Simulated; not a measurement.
Ga2Cu: what changed settings do

The reference input for the program (plane-wave DFT with PAW):

```yaml
crystal:
  lattice:
    - [2.83, 0.0, 0.0]
    - [0.0, 2.83, 0.0]
    - [0.0, 0.0, 5.839]
  atoms:
    - { symbol: Ga, position: [0.5, 0.5, 0.295] }
    - { symbol: Ga, position: [0.5, 0.5, 0.705] }
    - { symbol: Cu, position: [0.0, 0.0, 0.0] }
basis:
  ecutwfc: 420
kpoints:
  mp_grid: { grid: [6, 6, 4] }
hamiltonian:
  xc: pbe
scf:
  occupations: { method: gaussian, width: 0.1 }
output:
  forces: true
  stress: true
  eigenvalues: true
```

Command:

```bash
dft run input.yaml --threads 1 --pin off --max-ram 1331MiB --backend cpu --events-out ev --progress --plain --runs-dir out
```

The run converges in 7 SCF iterations on 30 irreducible k-points: pressure 0.91 GPa, largest force 0.929 eV/Å, no gap.

Settings here are deliberately varied, not converged. Each trial's input is given as a difference from the reference's; energies are extrapolated to zero smearing where there is one, and pressure is positive in compression. Charged cells sit in a uniform background, and their pressures hang on that convention.

Trial 1:

```diff
 kpoints:
-  mp_grid: { grid: [6, 6, 4] }
+  mp_grid: { grid: [2, 2, 1], shift: [0.46, 0.2, 0.44] }
 hamiltonian:
+  hubbard: { sites: [{ species: Cu, l: d, u_eff: 5.7 }] }
 scf:
-  occupations: { method: gaussian, width: 0.1 }
+  occupations: { method: methfessel_paxton, width: 0.21 }
+  max_iter: 300
```

How does this run end?

The run converges in 10 SCF iterations on 4 irreducible k-points: pressure 2.93 GPa, largest force 0.367 eV/Å, no gap. It warns that the count of filled bands differs between k-points; that the mesh lowers the symmetry. Under a U the state reached may not be the lowest.

Trial 2:

```diff
 crystal:
   atoms:
-    - { symbol: Cu, position: [0.0, 0.0, 0.0] }
+    - { symbol: Cu, position: [0.0, 0.0, 0.0], spin: 0.1 }
 scf:
+  lower_state_search: "off"
 output:
+  populations: true
+magnetization:
+  spin_polarized: true
```

How does this run end?

The run converges in 14 SCF iterations on 30 irreducible k-points: the reference's energy to 0.01 meV per atom, pressure 0.91 GPa, largest force 0.929 eV/Å, no gap, cell moment 0.00 μB. It warns that the starting moments were lost.

Trial 3 (origin moved):

```diff
 crystal:
   atoms:
-    - { symbol: Ga, position: [0.5, 0.5, 0.295] }
-    - { symbol: Ga, position: [0.5, 0.5, 0.705] }
-    - { symbol: Cu, position: [0.0, 0.0, 0.0] }
+    - { symbol: Ga, position: [1.045, 0.575, 0.829] }
+    - { symbol: Ga, position: [1.045, 0.575, 1.239] }
+    - { symbol: Cu, position: [0.545, 0.075, 0.534] }
 basis:
-  ecutwfc: 420
+  ecutwfc: "22 Ry"
 kpoints:
-  mp_grid: { grid: [6, 6, 4] }
+  mp_grid: { grid: [4, 4, 2] }
 hamiltonian:
-  xc: pbe
+  xc: r2scan
```

What does the program give?

The run converges in 8 SCF iterations on 12 irreducible k-points: pressure -0.18 GPa (unreliable at so low a cutoff), largest force 0.997 eV/Å (unreliable too), no gap. It warns that the cutoff lies under the recommended one, 500 eV for these potentials.

Trial 4:

```diff
 kpoints:
-  mp_grid: { grid: [6, 6, 4] }
+  mp_grid: { grid: [4, 4, 1] }
 scf:
-  occupations: { method: gaussian, width: 0.1 }
+  occupations: { method: fermi_dirac, width: "300 K" }
+  mixing: { preconditioner: ldos }
+  initial_density: { chi_scale: 0, normalization: atom }
+  max_iter: 59
```

How does this run end?

The run converges in 13 SCF iterations on 6 irreducible k-points: energy 65.0 meV per atom below the reference, pressure 3.11 GPa, largest force 1.183 eV/Å, no gap.

Trial 5:

```diff
 kpoints:
-  mp_grid: { grid: [6, 6, 4] }
+  mp_grid: { grid: [4, 4, 2], shift: [0.5, 0.5, 0.5] }
 scf:
-  occupations: { method: gaussian, width: 0.1 }
+  occupations: { method: tetrahedron }
+  max_iter: 80
+  convergence: { dr2_threshold: "1e-5 eV" }
```

How does this run end?

The run converges in 6 SCF iterations on 3 irreducible k-points: energy 4.20 meV per atom below the reference, pressure -0.59 GPa, largest force 1.006 eV/Å, no gap. It warns that the printed bands weren't solved further after the SCF; that the SCF threshold is loose for the forces; that the SCF threshold is loose for the stress; that forces and stress under tetrahedra may miss the energy's slope.

Trial 6:

```diff
 kpoints:
-  mp_grid: { grid: [6, 6, 4] }
+  mp_grid: { kspacing: 0.43 }
```

What does the program give?

The run converges in 8 SCF iterations on 20 irreducible k-points: energy 11.8 meV per atom below the reference, pressure 1.88 GPa, largest force 0.930 eV/Å, no gap.

Trial 7:

```diff
 kpoints:
-  mp_grid: { grid: [6, 6, 4] }
+  mp_grid: { grid: [3, 1, 3], shift: [0.25, 0.25, 0.25] }
 scf:
+  convergence: { dr2_threshold: "1e-4 eV" }
```

How does this run end?

The run converges in 6 SCF iterations on 9 irreducible k-points: energy 195 meV per atom above the reference, pressure 2.75 GPa, largest force 0.812 eV/Å, no gap. It warns that the SCF threshold is loose for the forces; that the SCF threshold is loose for the stress; that the mesh lowers the symmetry.

Trial 8:

```diff
 crystal:
+  symmetry: { time_reversal: false }
 kpoints:
-  mp_grid: { grid: [6, 6, 4] }
+  mp_grid: { grid: [4, 1, 2] }
 scf:
+  max_iter: 40
```

What does the program give?

The program refuses the input:

```text
Error: inconsistent input (crystal.symmetry.time_reversal, crystal.symmetry.detect): time_reversal: false is refused where crystal.symmetry.detect is not typed false — with detection left on, false cannot take time reversal from the run: detection, or the section that takes its place, decides whether it is kept …
```

Next try, with these keys changed back:

```diff
 crystal:
-  symmetry: { time_reversal: false }
```

The run converges in 7 SCF iterations on 6 irreducible k-points: energy 2.34 eV per atom below the reference, pressure -17.33 GPa, largest force 0.613 eV/Å, no gap. It warns that the mesh lowers the symmetry.

Trial 9:

```diff
 hamiltonian:
+  hubbard:
+    sites: [{ species: Ga, l: d, u_eff: 4.7 }]
+    projectors: ortho-atomic
 scf:
-  occupations: { method: gaussian, width: 0.1 }
+  occupations: { method: tetrahedron_uncorrected }
```

How does this run end?

The run converges in 13 SCF iterations on 30 irreducible k-points: pressure 2.11 GPa, largest force 0.889 eV/Å, no gap. It warns that the printed bands weren't solved further after the SCF; that the count of filled bands differs between k-points.

Trial 10:

```diff
 basis:
+  xc_grid: 1
 kpoints:
-  mp_grid: { grid: [6, 6, 4] }
+  mp_grid: { grid: [1, 1, 1] }
 hamiltonian:
+  hubbard: { sites: [{ species: Ga, l: d, u_eff: 6.1 }] }
 scf:
-  occupations: { method: gaussian, width: 0.1 }
+  occupations: { method: cold, width: 0.0065 }
+  mixing: { ndim: 3 }
+  max_iter: 88
```

What does the program give?

The run converges in 19 SCF iterations on 1 irreducible k-point: pressure -17.47 GPa, largest force 4.185 eV/Å, no gap.

Trial 11:

```diff
-basis:
-  ecutwfc: 420
+basis: {}
 hamiltonian:
+  pseudopotentials: { kind: nc, frozen_core: stored }
 scf:
-  occupations: { method: gaussian, width: 0.1 }
+  occupations: { method: tetrahedron }
+  max_iter: 90
```

How does this run end?

The program refuses the input:

```text
Error: inconsistent input (hamiltonian.pseudopotentials.frozen_core, hamiltonian.pseudopotentials.kind): the key says how the frozen core of a PAW file is taken — remove the key, or set kind: paw or paw_fr
```

Next try, with these keys changed back:

```diff
 hamiltonian:
-  pseudopotentials: { kind: nc, frozen_core: stored }
```

The run converges in 8 SCF iterations on 30 irreducible k-points: energy 14.8 meV per atom below the reference, pressure 0.50 GPa, largest force 0.856 eV/Å, no gap. It warns that the printed bands weren't solved further after the SCF; that forces and stress under tetrahedra may miss the energy's slope.

Trial 12:

```diff
+total_charge: 1
 basis:
-  ecutwfc: 420
+  ecutwfc: 300
 scf:
-  occupations: { method: gaussian, width: 0.1 }
+  occupations: { method: cold }
+  max_iter: 30
+  convergence: { dr2_threshold: "1e-8 eV" }
```

What does the program give?

The run converges in 11 SCF iterations on 30 irreducible k-points: pressure 12.23 GPa (with the neutralising background of the charged cell), largest force 0.800 eV/Å, no gap. It warns that the cutoff lies under the recommended one, 420 eV for these potentials; that the SCF threshold is loose for the stress.

Wall-clock times with 3 atoms in the input, where recorded: PBE+U single point (3 runs), 3.6 to 12 s each; PBE single point (9 runs), 2.5 to 16 s each; r2SCAN single point, 6.2 s. They ran on one thread (processor not recorded). The times give a sense of scale, and aren't a controlled comparison. The program was a development build.
